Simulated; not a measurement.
## KH3O2, one structure, two calculations

Cell: a Materials Project structure (computed, not necessarily an observed phase), taken as it stands.

Space group P2_1/c (No. 14); a = 5.7810, b = 5.6918, c = 7.8753 Å, β = 109.79°.

| site | Wyckoff | site symmetry | x | y | z |
| --- | --- | --- | --- | --- | --- |
| K | 4e | 1 | 0.6996 | 0.7551 | 0.4234 |
| H5 | 4e | 1 | 0.9865 | 0.9755 | 0.2468 |
| H9 | 4e | 1 | 0.2292 | 0.7106 | 0.1539 |
| H13 | 4e | 1 | 0.2290 | 0.7031 | 0.4585 |
| O17 | 4e | 1 | 0.6569 | 0.2439 | 0.9148 |
| O18 | 4e | 1 | 0.9445 | 0.1416 | 0.2374 |

One atom of each set is listed.

First run. Method: Kohn–Sham DFT, PBE, plane waves and PAW, scalar-relativistic, 420 eV cutoff, Γ-centred 4×4×3 k-points, Fermi–Dirac smearing 0.02 eV.

```tsv
site	V_zz (10²¹ V/m²)	η
K	-0.95	0.24
H5	4.02	0.02
H9	2.21	0.12
H13	2.17	0.12
O17	-9.96	0.92
O18	11.70	0.12
```

Second run. The same atoms and settings, except that the functional is LDA.

Q: What does the second run give?

A: 

```json
{"site": "K", "V_zz": "-1.04", "η": "0.24", "change of V_zz": "-0.09"}
{"site": "H5", "V_zz": "4.05", "η": "0.02", "change of V_zz": "+0.03"}
{"site": "H9", "V_zz": "2.30", "η": "0.11", "change of V_zz": "+0.09"}
{"site": "H13", "V_zz": "2.26", "η": "0.11", "change of V_zz": "+0.09"}
{"site": "O17", "V_zz": "-9.09", "η": "0.94", "change of V_zz": "+0.87"}
{"site": "O18", "V_zz": "10.82", "η": "0.12", "change of V_zz": "-0.88"}
```

The largest change of V_zz is on O18, from 11.70 to 10.82. In per cent, |V_zz| changes by +9 on K, +1 to +4 on H, -9 to -7 on O (all sites that start above 0.5).

The lattice is static: at room temperature water may turn and average the couplings of its hydrogen.
For the first run: The largest force is 0.4 eV/Å, so the atoms aren't at the calculated equilibrium and relaxing them would move these values.
For the second run: The largest force is 0.7 eV/Å, so the atoms aren't at the calculated equilibrium and relaxing them would move these values.

Of two timed runs behind this (inputs of 24 atoms), the shorter took 24 s of wall time and the longer 25 s, on one thread of Intel Xeon Platinum 8375C (Ice Lake). Launch command: `dft run input.yaml --threads 1 --pin off --max-ram 2560MiB --backend cpu --events-out ev --progress --plain --runs-dir out`. The hosts were shared, and the program was a development build.
